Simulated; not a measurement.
Compressing InP

Computed with DFT PBE, scalar-relativistic, plane waves, PAW. Settings: 420 eV cutoff, 12×12×6 k-mesh, Gaussian smearing of 0.02 eV, no spin polarisation.

The relaxed crystal:

```
In P
1.0
     4.20628    0.00000    0.00000
    -2.10314    3.64274    0.00000
     0.00000    0.00000    6.90505
In P
2 2
Direct
  0.66667 0.33333 0.50017
  0.33333 0.66667 0.00017
  0.66667 0.33333 0.87483
  0.33333 0.66667 0.37483
```

Cell and atoms are relaxed at each pressure within the symmetry of the start, at zero temperature, so transitions that lower the symmetry aren't seen. The k-mesh given is that at zero pressure and may differ at others. a, b and c are the lengths of the cell vectors above. ΔH is E + PV over the energy at zero pressure. Gaps are Kohn–Sham gaps over the whole zone.

```csv
P (GPa),V (Å³/atom),V/V0,a (Å),b (Å),c (Å),ΔH (eV/atom),gap (eV)
-3,28.04,1.060,4.290,4.290,7.037,-0.509,0.18
0,26.45,1.000,4.206,4.206,6.905,0.000,0.50
3,25.28,0.956,4.142,4.142,6.804,0.484,0.75
8,23.80,0.900,4.058,4.058,6.676,1.248,1.08
15,22.30,0.843,3.967,3.967,6.545,2.254,1.42
30,20.14,0.761,3.820,3.820,6.373,4.232,1.48
60,17.49,0.661,3.561,3.561,6.373,7.736,0.30
```

This wurtzite form isn't the usual stable structure of the compound.

Time and hardware: 13 of the runs behind this (inputs of 4 atoms) took 36 s to 3 min of wall time each (median 46 s), on one thread of Arm Neoverse N1 or Intel Xeon Platinum 8488C (Sapphire Rapids). Among them: PBE cell relaxation, 41 s. The hosts were shared, so the times are rough. The program was a development build.
